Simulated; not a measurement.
# In under changes of volume

One of the cells (26.540 Å³/atom); the others are scaled copies at fixed shape and fractional positions:

```
In
1.0
     3.33548    0.00000    0.00000
    -1.66774    2.88861    0.00000
     0.00000    0.00000    5.50914
In
2
Direct
  0.66667 0.33333 0.75000
  0.33333 0.66667 0.25000
```

This isn't the form of In at room conditions, which is tetragonal.

```yaml
Program: an electronic-structure code
Functional: r2SCAN
Potentials_or_basis: all-electron LAPW, scalar-relativistic
Cutoff: 168 eV (chosen from the basis error)
Basis_error_allowed: 0.001 eV/atom
k_mesh: 9 × 9 × 5
Occupations: fermi-dirac, width 0.05 eV
Spin: no spin polarisation
```

```tsv
volume (Å³/atom)	energy over the lowest point (meV/atom)	pressure (GPa)
24.948	10.76	2.7
25.478	3.87	1.6
26.009	0.40	0.6
26.540	0.00	-0.2
27.071	2.29	-1.0
27.602	?	?
28.133	13.53	-2.2
```

Q: What does the run at 27.602 Å³/atom give?

A: Energy over the lowest point 6.93 meV/atom; pressure -1.6 GPa.

Worked out: A Birch-Murnaghan fit of order 3 (a polynomial in V^(-2/3)) to the other rows has its minimum at 26.35 Å³/atom with B0 = V·E''(V) = 42 GPa and B' = 5.6 at fixed shape and positions, which overstates the stiffness. It gives 6.88 meV/atom at 27.602 Å³/atom, against the run's 6.93, and -dE/dV = -1.7 GPa, against -1.6.

Energies are extrapolated to zero smearing.

Cost: 7 timed runs behind this (r2SCAN single point; inputs of 2 atoms) needed 11 to 17 s of wall time each (median 13 s), on one thread of Intel Xeon at 2.7 GHz. Launch command: `dft run input.yaml --threads 1 --pin off --max-ram 3072MiB --backend cpu --events-out ev --progress --plain --runs-dir out`. The hosts were shared with other jobs. The program was a development build.
